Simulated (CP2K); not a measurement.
## ZrSnTe under changes of volume

One of the cells (24.580 Å³/atom); the others are scaled copies at fixed shape and fractional positions:

```
Te Sn Zr
1.0
     4.09708    0.00000    0.00000
     0.00000    4.09708    0.00000
     0.00000    0.00000    8.78584
Te Sn Zr
2 2 2
Direct
  0.00000 0.50000 0.38059
  0.50000 0.00000 0.61941
  0.50000 0.50000 0.00000
  0.00000 0.00000 0.00000
  0.00000 0.50000 0.73643
  0.50000 0.00000 0.26357
```

The cell comes from a database or a generator and needn't be the stable form of this composition.

- Program: CP2K 2026.2
- Functional: PBEsol
- Potentials or basis: POTENTIAL_UZH Te GTH-PBE-q6, Sn GTH-PBE-q4, Zr GTH-PBE-q12; TZVP-MOLOPT-PBE-GTH basis
- Density cutoff: 6123 eV
- k mesh: 7 × 7 × 3
- Occupations: fermi-dirac, width 0.05 eV
- Spin: no spin polarisation

```tsv
volume (Å³/atom)	energy over the lowest point (meV/atom)	pressure (GPa)	largest force (eV/Å)
23.105	?	?	?
23.597	9.17	3.5	0.188
24.088	1.59	1.5	0.152
24.580	0.00	-0.4	0.118
25.072	3.77	-2.0	0.088
25.563	12.35	-3.5	0.060
26.055	25.22	-4.8	0.036
```

**Question.** What does the run at 23.105 Å³/atom give?

**Answer.** Energy over the lowest point 23.45 meV/atom; pressure 5.8 GPa; largest force 0.227 eV/Å.

Worked out: A Birch-Murnaghan fit of order 3 (a polynomial in V^(-2/3)) to the other rows has its minimum at 24.47 Å³/atom with B0 = V·E''(V) = 89 GPa and B' = 4.6 at fixed shape and positions, which overstates the stiffness. It gives 23.48 meV/atom at 23.105 Å³/atom, against the run's 23.45, and -dE/dV = 5.8 GPa, against 5.8.

Energies are extrapolated to zero smearing.

Caveats: with these potentials and basis sets, volumes of gold and of layered tellurides can stand 1.5 % and more from those of plane-wave programs; the potentials were made for another functional, which shifts forces and pressure; the basis of atomic orbitals isn't converged, which shifts pressures, moduli and gaps.

Run times: 7 timed runs behind this (PBEsol single point; inputs of 6 atoms) needed 49 to 78 s of wall time each (median 55 s), on 3 MPI ranks of AMD EPYC 7571. Launch command: `OMP_NUM_THREADS=1 mpirun -n 3 cp2k.psmp -i zrsnte_eos.inp -o zrsnte_eos.out`. The hosts were shared with other jobs.
